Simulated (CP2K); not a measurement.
Write the native input for CP2K 2026.2 that does the following.

```yaml
Task: band structure
Functional: PBEsol
Potentials_or_basis: POTENTIAL_UZH Ru GTH-PBE-q16, Nb GTH-PBE-q13; TZVP-MOLOPT-PBE-GTH basis
Density_cutoff: 6123 eV
k_mesh: 8 × 8 × 8
Occupations: fermi-dirac, width 0.01 eV
Spin: no spin polarisation
SCF_solver: diagonalisation with k points
Quickstep_method: GPW
EPS_DEFAULT: 1.0E-9
EPS_SCF: 1.0E-6
MAX_SCF: 100
SCF_GUESS: ATOMIC
k_points_reduced_by_the_point_group: yes
Mesh_centred_on_Gamma: yes
CHOLESKY: OFF
EPS_EIGVAL: 1.0E-7
MIXING_METHOD: BROYDEN_MIXING
MIXING_ALPHA: 0.4
NBUFFER: 8
NGRIDS: 5
Basis_sets: Ru TZVP-MOLOPT-PBE-GTH-q16, Nb TZVP-MOLOPT-PBE-GTH-q13
Potentials: Ru GTH-PBE-q16 of POTENTIAL_UZH, Nb GTH-PBE-q13 of POTENTIAL_UZH
ADDED_MOS: "[16]"
Points_a_segment_of_the_path_NPOINTS: 8
Bands_added_on_the_path: 2
REL_CUTOFF_Ry: 60 Ry
MIXING_BETA_1/bohr: 1.5 1/bohr
CUTOFF_of_the_grids: 450 Ry
```

Crystal: NbRu.

```
Ru Nb
1.0
     3.18400    0.00000    0.00000
     0.00000    3.18400    0.00000
     0.00000    0.00000    3.18400
Ru Nb
1 1
Cartesian
  1.5920 1.5920 1.5920
  0.0000 0.0000 0.0000
```

These files were run (other wordings do the same):

nbru_bands.inp

```
&GLOBAL
  PROJECT nbru_bands
  RUN_TYPE ENERGY_FORCE
  PRINT_LEVEL LOW
&END GLOBAL
&FORCE_EVAL
  METHOD QS
  STRESS_TENSOR ANALYTICAL
  &DFT
    BASIS_SET_FILE_NAME BASIS_MOLOPT_UZH
    POTENTIAL_FILE_NAME POTENTIAL_UZH
    &MGRID
      CUTOFF 450
      REL_CUTOFF 60
      NGRIDS 5
    &END MGRID
    &QS
      METHOD GPW
      EPS_DEFAULT 1.0E-9
    &END QS
    &KPOINTS
      SCHEME MONKHORST-PACK 8 8 8
      GAMMA_CENTERED T
      SYMMETRY T
      SYMMETRY_BACKEND SPGLIB
    &END KPOINTS
    &SCF
      SCF_GUESS ATOMIC
      EPS_SCF 1.0E-6
      MAX_SCF 100
      ADDED_MOS 16
      CHOLESKY OFF
      EPS_EIGVAL 1.0E-7
      &DIAGONALIZATION ON
        ALGORITHM STANDARD
      &END DIAGONALIZATION
      &MIXING ON
        METHOD BROYDEN_MIXING
        ALPHA 0.4
        BETA 1.5
        NBUFFER 8
      &END MIXING
      &SMEAR ON
        METHOD FERMI_DIRAC
        ELECTRONIC_TEMPERATURE [K] 116.045
      &END SMEAR
    &END SCF
    &XC
      &XC_FUNCTIONAL
        &GGA_X_PBE_SOL
        &END GGA_X_PBE_SOL
        &GGA_C_PBE_SOL
        &END GGA_C_PBE_SOL
      &END XC_FUNCTIONAL
    &END XC
    &PRINT
      &KPOINTS ON
      &END KPOINTS
      &MULLIKEN ON
      &END MULLIKEN
      &MO ON
        ENERGIES T
        OCCUPATION_NUMBERS T
        &EACH
          QS_SCF 0
        &END EACH
        ADD_LAST NUMERIC
      &END MO
      &BAND_STRUCTURE
        FILE_NAME bands.bs
        ADDED_MOS 2
        &KPOINT_SET
          UNITS B_VECTOR
          NPOINTS 8
          SPECIAL_POINT GAMMA 0.00000000 0.00000000 0.00000000
          SPECIAL_POINT X 0.00000000 0.50000000 0.00000000
          SPECIAL_POINT M 0.50000000 0.50000000 0.00000000
          SPECIAL_POINT GAMMA 0.00000000 0.00000000 0.00000000
          SPECIAL_POINT R 0.50000000 0.50000000 0.50000000
          SPECIAL_POINT X 0.00000000 0.50000000 0.00000000
        &END KPOINT_SET
        &KPOINT_SET
          UNITS B_VECTOR
          NPOINTS 8
          SPECIAL_POINT M 0.50000000 0.50000000 0.00000000
          SPECIAL_POINT R 0.50000000 0.50000000 0.50000000
        &END KPOINT_SET
      &END BAND_STRUCTURE
    &END PRINT
  &END DFT
  &SUBSYS
    &CELL
      ABC 3.1840000000 3.1840000000 3.1840000000
      ALPHA_BETA_GAMMA 90.0000000000 90.0000000000 90.0000000000
      PERIODIC XYZ
    &END CELL
    &COORD
      Ru  1.5920000000 1.5920000000 1.5920000000
      Nb  0.0000000000 0.0000000000 0.0000000000
    &END COORD
    &KIND Ru
      BASIS_SET TZVP-MOLOPT-PBE-GTH-q16
      POTENTIAL GTH-PBE-q16
    &END KIND
    &KIND Nb
      BASIS_SET TZVP-MOLOPT-PBE-GTH-q13
      POTENTIAL GTH-PBE-q13
    &END KIND
    &PRINT
      &ATOMIC_COORDINATES ON
      &END ATOMIC_COORDINATES
      &CELL ON
      &END CELL
    &END PRINT
  &END SUBSYS
  &PRINT
    &FORCES ON
    &END FORCES
    &STRESS_TENSOR ON
    &END STRESS_TENSOR
  &END PRINT
&END FORCE_EVAL
```

Potentials or basis: POTENTIAL_UZH Ru GTH-PBE-q16, Nb GTH-PBE-q13; TZVP-MOLOPT-PBE-GTH basis.

Launch:

```console
$ OMP_NUM_THREADS=1 cp2k.psmp -i nbru_bands.inp -o nbru_bands.out
```

It gave:

- Pressure: -7.5 GPa
- Band gap on the k mesh: none (metal or under the smearing width)
- Mulliken charges: Ru -0.52; Nb +0.52 e

Caveat: Mulliken charges move with the basis; the potentials were made for another functional, which shifts forces and pressure; the basis of atomic orbitals isn't converged, which shifts pressures, moduli and gaps.

Wall time 66 s on 1 thread of Arm Neoverse V2 (shared host), peak memory 0.36 GiB.
